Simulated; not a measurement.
# ZnS (Wurtzite-6H) (P6_3mc): further runs, part 2 of 2

### Step 3. Single point, PBE, 18.42 Å³/atom (volume scaled by 0.94)

Input file input.yaml:

```yaml
crystal:
  lattice:
    - [3.7341822464, 0.0, 0.0]
    - [-1.8670911232, 3.2338966877, 0.0]
    - [0.0, 0.0, 18.308454576]
  atoms:
    - { symbol: Zn, position: [0.3333333333, 0.6666666667, 0.83333] }
    - { symbol: Zn, position: [0.6666666667, 0.3333333333, 0.33333] }
    - { symbol: Zn, position: [0.6666666667, 0.3333333333, 0.66667] }
    - { symbol: Zn, position: [0.3333333333, 0.6666666667, 0.16667] }
    - { symbol: Zn, position: [0.0, 0.0, 0.5] }
    - { symbol: Zn, position: [0.0, 0.0, 0.0] }
    - { symbol: S, position: [0.3333333333, 0.6666666667, 0.95833] }
    - { symbol: S, position: [0.6666666667, 0.3333333333, 0.45833] }
    - { symbol: S, position: [0.6666666667, 0.3333333333, 0.79167] }
    - { symbol: S, position: [0.3333333333, 0.6666666667, 0.29167] }
    - { symbol: S, position: [0.0, 0.0, 0.625] }
    - { symbol: S, position: [0.0, 0.0, 0.125] }
hamiltonian:
  xc: pbe
  pseudopotentials: { kind: nc, source: spms }
kpoints:
  mp_grid: { grid: [8, 8, 2] }
scf:
  occupations: { method: fermi_dirac, width: 0.05 }
output:
  forces: true
  stress: true
  eigenvalues: true
```

Potentials or basis: SPMS NC.

On the command line:

```sh
> dft run input.yaml --threads 2 --pin off --max-ram 5120MiB --backend cpu --events-out ev --progress --plain --runs-dir out
```

The log of the run:

```text
Warning: RAYON_NUM_THREADS=2 ignored (pool sized by the plan → 2); use --threads N
Engine: dft, aarch64-unknown-linux-gnu
Pseudopotentials: kind: nc
Pseudopotential: Zn, nc, valence charge 20, recommended cutoff 816.3415873796399 eV (normal), Zn.nc.paw
Pseudopotential: S, nc, valence charge 6, recommended cutoff 544.22772491976 eV (normal), S.nc.paw
Functional definition: PBE
  parameter kappa = 0.804
[... 53 lines left out ...]
  atom  10  S      0.00000000    -0.00000000    -0.01134524
  atom  11  S     -0.00000000     0.00000000     0.02339902
  atom  12  S      0.00000000    -0.00000000     0.02339902
  max |Σ_I F_I| component: 2.70e-5 eV/Å
--- Stress (GPa, compression-positive) ---
        7.944796       0.000000      -0.000000
        0.000000       7.944796      -0.000000
       -0.000000      -0.000000       8.034155
  P = ⅓ Tr σ = 7.9746 GPa (79.746 kbar)
--- Band table (eV; the first three rows and the last of 20) ---
  k-point 0: bands = ["-116.3018", "-116.3018", "-116.2983", "-116.2983", "-116.2910", "-116.2910", "-70.4586", "-70.4586", "-70.4586", "-70.4586", "-70.4572", "-70.4571", "-70.4548", "-70.4547", "-70.4546", "-70.4546", "-70.4546", "-70.4546", "-70.4474", "-70.4474", "-70.4472", "-70.4472", "-70.4472", "-70.4472", "-4.8511", "-4.6264", "-4.6180", "-4.1021", "-4.0936", "-3.7899", "2.1611", "2.1733", "2.1761", "2.1794", "2.1794", "2.2021", "2.2021", "2.2232", "2.2232", "2.2649", "2.2649", "2.2809", "2.2809", "2.2925", "2.2991", "2.2991", "2.3041", "2.7381", "2.7381", "2.7426", "2.7426", "2.7610", "2.7610", "2.7674", "2.7674", "2.7881", "2.7881", "2.8003", "2.8003", "2.9337", "3.0833", "4.6645", "4.6777", "7.0122", "7.0317", "7.8202", "7.8202", "8.0330", "8.0330", "8.0463", "8.0463", "8.5167", "8.5167", "8.5282", "8.5282", "8.7700", "8.7962", "8.7962", "11.2403", "12.1411", "12.2619", "12.2799", "12.4223", "12.4398", "15.0700", "15.0700", "15.1200", "15.1767", "15.2109", "15.3108"]
  k-point 1: bands = ["-116.3018", "-116.3018", "-116.2983", "-116.2983", "-116.2910", "-116.2910", "-70.4586", "-70.4586", "-70.4586", "-70.4586", "-70.4572", "-70.4572", "-70.4548", "-70.4548", "-70.4546", "-70.4546", "-70.4546", "-70.4546", "-70.4474", "-70.4474", "-70.4472", "-70.4472", "-70.4472", "-70.4472", "-4.7916", "-4.7916", "-4.3728", "-4.3728", "-3.8762", "-3.8762", "2.1704", "2.1704", "2.1875", "2.1875", "2.1875", "2.1875", "2.1943", "2.1943", "2.2443", "2.2443", "2.2443", "2.2443", "2.2930", "2.2930", "2.2930", "2.2930", "2.5448", "2.5448", "2.7406", "2.7406", "2.7406", "2.7406", "2.7630", "2.7630", "2.7630", "2.7630", "2.7952", "2.7952", "2.7952", "2.7952", "3.7233", "3.7233", "5.8022", "5.8022", "7.8779", "7.8779", "7.8779", "7.8779", "8.1706", "8.1706", "8.2724", "8.2724", "8.2724", "8.2724", "8.7201", "8.7201", "8.7201", "8.7201", "11.7129", "11.7129", "12.1878", "12.1878", "12.5106", "12.5106", "15.0899", "15.0899", "15.1624", "15.1624", "15.1624", "15.1624"]
  k-point 2: bands = ["-116.3018", "-116.3018", "-116.2983", "-116.2983", "-116.2910", "-116.2910", "-70.4587", "-70.4587", "-70.4586", "-70.4586", "-70.4572", "-70.4572", "-70.4548", "-70.4547", "-70.4547", "-70.4547", "-70.4546", "-70.4546", "-70.4474", "-70.4474", "-70.4472", "-70.4472", "-70.4472", "-70.4472", "-4.7340", "-4.5181", "-4.5096", "-4.0184", "-4.0100", "-3.7245", "2.1420", "2.1483", "2.1735", "2.1989", "2.2033", "2.2286", "2.2338", "2.2447", "2.2478", "2.2496", "2.2623", "2.2974", "2.3014", "2.3136", "2.3321", "2.3351", "2.3509", "2.7022", "2.7189", "2.7280", "2.7383", "2.7443", "2.7559", "2.7560", "2.7767", "2.7816", "2.7938", "2.8019", "2.8062", "3.0288", "3.2314", "4.7213", "4.7331", "6.7660", "6.7940", "7.0114", "7.3144", "7.3337", "7.5476", "7.7917", "7.7999", "7.8219", "7.9666", "8.0765", "8.3383", "8.3465", "8.6245", "8.6529", "12.0185", "12.8190", "12.8954", "12.9505", "13.0040", "13.1621", "14.4273", "14.4788", "14.8046", "15.2043", "15.3615", "15.3648"]
  k-point 19: bands = ["-116.3018", "-116.3018", "-116.2983", "-116.2983", "-116.2910", "-116.2910", "-70.4588", "-70.4588", "-70.4587", "-70.4587", "-70.4571", "-70.4571", "-70.4548", "-70.4548", "-70.4547", "-70.4547", "-70.4547", "-70.4547", "-70.4474", "-70.4474", "-70.4474", "-70.4474", "-70.4473", "-70.4473", "-3.6093", "-3.6093", "-3.5377", "-3.5377", "-3.4709", "-3.4709", "2.2392", "2.2392", "2.2815", "2.2815", "2.3461", "2.3461", "2.3878", "2.3878", "2.4303", "2.4303", "2.4955", "2.4955", "2.5984", "2.5984", "2.6358", "2.6358", "2.6838", "2.6838", "2.7361", "2.7361", "2.7628", "2.7628", "2.7848", "2.7848", "2.9803", "2.9803", "3.0295", "3.0295", "3.1332", "3.1332", "3.6573", "3.6573", "3.9077", "3.9077", "4.0817", "4.0817", "5.2382", "5.2382", "5.6067", "5.6067", "6.0502", "6.0502", "6.5401", "6.5401", "6.9443", "6.9443", "7.2302", "7.2302", "13.2126", "13.2126", "13.5111", "13.5111", "14.0291", "14.0291", "14.8686", "14.8686", "15.0806", "15.0806", "15.4683", "15.4683"]
```

Wall time 43 s (2 threads of Arm Neoverse V1, shared host); peak memory 1.1 GiB.

Results:

```
Free energy            : -34009.8693 eV
Pressure               : 8.0 GPa
Largest force          : 0.039 eV/Å
Band gap on the k mesh : 2.44 eV, direct
```

Caveat: the cell's inner coordinates are idealised or old, which leaves forces on the atoms.

### Step 4. Single point, PBE, 18.82 Å³/atom (volume scaled by 0.96)

Changes to input.yaml since step 3:

```diff
@@ -2,5 +2,5 @@
   lattice:
-    - [3.7341822464, 0.0, 0.0]
-    - [-1.8670911232, 3.2338966877, 0.0]
-    - [0.0, 0.0, 18.308454576]
+    - [3.7604801709, 0.0, 0.0]
+    - [-1.8802400855, 3.2566713584, 0.0]
+    - [0.0, 0.0, 18.4373916028]
   atoms:
```

On the command line:

```sh
> dft run input.yaml --threads 2 --pin off --max-ram 5120MiB --backend cpu --events-out ev --progress --plain --runs-dir out
```

It took 44 s on 2 threads of Arm Neoverse V1, shared host; peak memory 1.1 GiB.

It converged, with:

- Free energy: -34010.0723 eV
- Pressure: 5.9 GPa
- Largest force: 0.036 eV/Å
- Band gap on the k mesh: 2.35 eV, direct

Caveat: the cell's inner coordinates are idealised or old, which leaves forces on the atoms.

### Step 5. Single point, PBE, 19.21 Å³/atom (volume scaled by 0.98)

Changes to input.yaml since step 4:

```diff
@@ -2,5 +2,5 @@
   lattice:
-    - [3.7604801709, 0.0, 0.0]
-    - [-1.8802400855, 3.2566713584, 0.0]
-    - [0.0, 0.0, 18.4373916028]
+    - [3.7864153365, 0.0, 0.0]
+    - [-1.8932076683, 3.2791318707, 0.0]
+    - [0.0, 0.0, 18.5645500459]
   atoms:
```

On the command line:

```sh
> dft run input.yaml --threads 2 --pin off --max-ram 5120MiB --backend cpu --events-out ev --progress --plain --runs-dir out
```

Wall time 45 s (2 threads of Arm Neoverse V1, shared host); peak memory 1.1 GiB.

The run converged. Its results:

* Free energy: -34010.2173 eV
* Pressure: 4.0 GPa
* Largest force: 0.033 eV/Å
* Band gap on the k mesh: 2.26 eV, direct

Caveat: the cell's inner coordinates are idealised or old, which leaves forces on the atoms.

### Step 6. Single point, PBE, 19.60 Å³/atom

Changes to input.yaml since step 5:

```diff
@@ -2,5 +2,5 @@
   lattice:
-    - [3.7864153365, 0.0, 0.0]
-    - [-1.8932076683, 3.2791318707, 0.0]
-    - [0.0, 0.0, 18.5645500459]
+    - [3.812, 0.0, 0.0]
+    - [-1.906, 3.3012888392, 0.0]
+    - [0.0, 0.0, 18.68999]
   atoms:
@@ -29 +29,5 @@
   eigenvalues: true
+  write_density: true
+  write_potential: true
+  elf: true
+  volumetric_format: npy
```

Potentials or basis: SPMS NC.

On the command line:

```sh
> dft run input.yaml --threads 2 --pin off --max-ram 5120MiB --backend cpu --events-out ev --progress --plain --runs-dir out
```

Wall time 70 s (2 threads of Arm Neoverse V1, shared host); peak memory 1.2 GiB.

The run converged. Its results:

```yaml
Free_energy: -34010.3101 eV
Pressure: 2.3 GPa
Largest_force: 0.030 eV/Å
Band_gap_on_the_k_mesh: 2.17 eV, direct
```

Caveat: the cell's inner coordinates are idealised or old, which leaves forces on the atoms.

### Step 7. Single point, PBE, 19.99 Å³/atom (volume scaled by 1.02)

Changes to input.yaml since step 6:

```diff
@@ -2,5 +2,5 @@
   lattice:
-    - [3.812, 0.0, 0.0]
-    - [-1.906, 3.3012888392, 0.0]
-    - [0.0, 0.0, 18.68999]
+    - [3.8372457688, 0.0, 0.0]
+    - [-1.9186228844, 3.3231523164, 0.0]
+    - [0.0, 0.0, 18.8137683755]
   atoms:
```

On the command line:

```sh
> dft run input.yaml --threads 2 --pin off --max-ram 5120MiB --backend cpu --events-out ev --progress --plain --runs-dir out
```

It took 71 s on 2 threads of Arm Neoverse V1, shared host; peak memory 1.2 GiB.

The run converged. Its results:

```yaml
Free_energy: -34010.3561 eV
Pressure: 0.8 GPa
Largest_force: 0.027 eV/Å
Band_gap_on_the_k_mesh: 2.08 eV, direct
```

Caveat: the cell's inner coordinates are idealised or old, which leaves forces on the atoms.

### Step 8. Single point, PBE, 20.38 Å³/atom (volume scaled by 1.04)

Changes to input.yaml since step 7:

```diff
@@ -2,5 +2,5 @@
   lattice:
-    - [3.8372457688, 0.0, 0.0]
-    - [-1.9186228844, 3.3231523164, 0.0]
-    - [0.0, 0.0, 18.8137683755]
+    - [3.8621636474, 0.0, 0.0]
+    - [-1.9310818237, 3.3447318322, 0.0]
+    - [0.0, 0.0, 18.9359391258]
   atoms:
@@ -29,5 +29 @@
   eigenvalues: true
-  write_density: true
-  write_potential: true
-  elf: true
-  volumetric_format: npy
```

On the command line:

```sh
> dft run input.yaml --threads 2 --pin off --max-ram 5120MiB --backend cpu --events-out ev --progress --plain --runs-dir out
```

Run time: 46 s. Hardware: 2 threads of Arm Neoverse V1, shared host; peak memory 1.2 GiB.

It converged, with:

| Quantity | Value |
| --- | --- |
| Free energy | -34010.3598 eV |
| Pressure | -0.5 GPa |
| Largest force | 0.025 eV/Å |
| Band gap on the k mesh | 1.99 eV, direct |

Caveat: the cell's inner coordinates are idealised or old, which leaves forces on the atoms.

### Step 9. Single point, PBE, 20.78 Å³/atom (volume scaled by 1.06)

Changes to input.yaml since step 8:

```diff
@@ -2,5 +2,5 @@
   lattice:
-    - [3.8621636474, 0.0, 0.0]
-    - [-1.9310818237, 3.3447318322, 0.0]
-    - [0.0, 0.0, 18.9359391258]
+    - [3.8867640791, 0.0, 0.0]
+    - [-1.9433820395, 3.366036431, 0.0]
+    - [0.0, 0.0, 19.0565534549]
   atoms:
```

Potentials or basis: SPMS NC.

On the command line:

```sh
> dft run input.yaml --threads 2 --pin off --max-ram 5120MiB --backend cpu --events-out ev --progress --plain --runs-dir out
```

Run time: 47 s. Hardware: 2 threads of Arm Neoverse V1, shared host; peak memory 1.2 GiB.

It converged, with:

```
Free energy            : -34010.3257 eV
Pressure               : -1.8 GPa
Largest force          : 0.024 eV/Å
Band gap on the k mesh : 1.91 eV, direct
```

Caveat: the cell's inner coordinates are idealised or old, which leaves forces on the atoms.

### Step 10. Equation of state, PBE

No new run: the results of the series are fitted here.

What came out:

| Quantity | Value |
| --- | --- |
| Equilibrium volume | 20.22 Å³/atom |
| Bulk modulus at fixed shape and positions | 70 GPa |
| Pressure derivative of the bulk modulus | 4.4 |

Energy against volume, from the lowest point:
```
volume (Å³/atom)  energy (meV/atom)
          18.424              40.88
          18.816              23.97
          19.208              11.88
          19.600               4.15
          19.992               0.32
          20.384               0.00
          20.776               2.85
```

Caveat: the cell was scaled at fixed shape and fractional positions, which overstates the stiffness of a crystal with free parameters, most of all of layers and chains; the cell's inner coordinates are idealised or old, which leaves forces on the atoms.

### Step 11. How close it comes

Step 2. Against the measured gap of ZnS, 3.911 eV (direct; 4 K; a printed reference work, monograph), the calculated 2.17 eV is off by -1.75 eV. The value is that of PBE, without temperature or zero-point motion. Semilocal functionals fall short of measured gaps as a rule.
